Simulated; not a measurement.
A 4-atom cell of RbBiS2 (R-3m) from a materials database was relaxed with 3 functionals, cell and atoms free, the symmetry of the start kept (meshes: PBE 6×6×6, r2SCAN 6×6×6, PBEsol 6×6×6). No spin polarisation and no zero-point or thermal motion.

The r2SCAN result:
```
CELL_PARAMETERS angstrom
2.07976 1.20075 7.71003
-2.07976 1.20075 7.71003
0.00000 -2.40150 7.71003
ATOMIC_POSITIONS crystal
Rb 0.50000 0.50000 0.50000
Bi 0.00000 0.00000 0.00000
S 0.73392 0.73392 0.73392
S 0.26608 0.26608 0.26608
```

It is trigonal, R-3m (No. 166); a = 4.160 Å, c = 23.130 Å in the conventional setting, 28.88 Å³ an atom. Rb has 6 S at 3.32 Å; Bi has 6 S at 2.86 Å; S has 3 Bi at 2.86 Å and 3 Rb at 3.32 Å.

Q: Order the functionals by the relaxed volume, smallest first.
A. PBEsol
B. PBE
C. r2SCAN

A: A (28.03 Å³/atom), C (28.88 Å³/atom), B (29.47 Å³/atom).

Q: How does the cell change with PBEsol?

A: a = 4.122 Å, c = 22.859 Å; the volume differs by -2.9 % from r2SCAN's. Around Rb lie 6 S at 3.28 Å; around Bi lie 6 S at 2.84 Å; around S lie 3 Bi at 2.84 Å and 3 Rb at 3.28 Å.

Q: How does the cell change with PBE?

A: a = 4.194 Å, c = 23.216 Å; the volume differs by +2.0 % from r2SCAN's. Around Rb lie 6 S at 3.35 Å; around Bi lie 6 S at 2.88 Å; around S lie 3 Bi at 2.88 Å and 3 Rb at 3.35 Å.

Q: Held at the r2SCAN cell, what mean stress does PBE find, and does its sign point to its own minimum?

A: Yes. PBE +0.91 GPa, and its relaxed volume is +2.0 % from r2SCAN's. Compression counts positive, so a positive stress asks for a larger cell.

Wall-clock times with 4 atoms in the input: PBE band structure, 15 s; PBE relaxation, 20 s; PBEsol relaxation, 21 s; r2SCAN relaxation, 70 s. They ran on 2 threads of Arm Neoverse N1. Launch command: `dft run input.yaml --threads 2 --pin off --max-ram 2211MiB --backend cpu --events-out ev --progress --plain --runs-dir out`. The times give a sense of scale, and aren't a controlled comparison. The hosts were shared, so the times are rough. The program was a development build.
